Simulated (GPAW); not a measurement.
InRh:

```
In Rh
1.0
     3.19600    0.00000    0.00000
     0.00000    3.19600    0.00000
     0.00000    0.00000    3.19600
In Rh
1 1
Direct
  0.50000 0.50000 0.50000
  0.00000 0.00000 0.00000
```

Base run:

```yaml
Program: GPAW 26.7.0
Functional: PBEsol
Potentials_or_basis: PAW data sets generated in the run's folder for this functional
Cutoff: 600 eV
Basis: pw
k_mesh: 8 × 8 × 8
Occupations: fermi-dirac, width 0.05 eV
Spin: no spin polarisation
```

Its results: pressure -0.4 GPa.

**Question.** The run is repeated on the same cell with these changes: functional from PBEsol to LDA; potentials or basis from PAW data sets generated in the run's folder for this functional to the program's PAW data sets (release 1.2.1) made for this functional. What comes out?

**Answer.** Pressure -5.2 GPa.

Not every run made on this cell is shown here.

Wall times with 2 atoms in the input: LDA band structure, 39 s; PBEsol band structure, 42 s. They ran on one thread of Arm Neoverse V2. The times give a sense of scale, and aren't a controlled comparison. The hosts were shared with other jobs, which can slow a run.
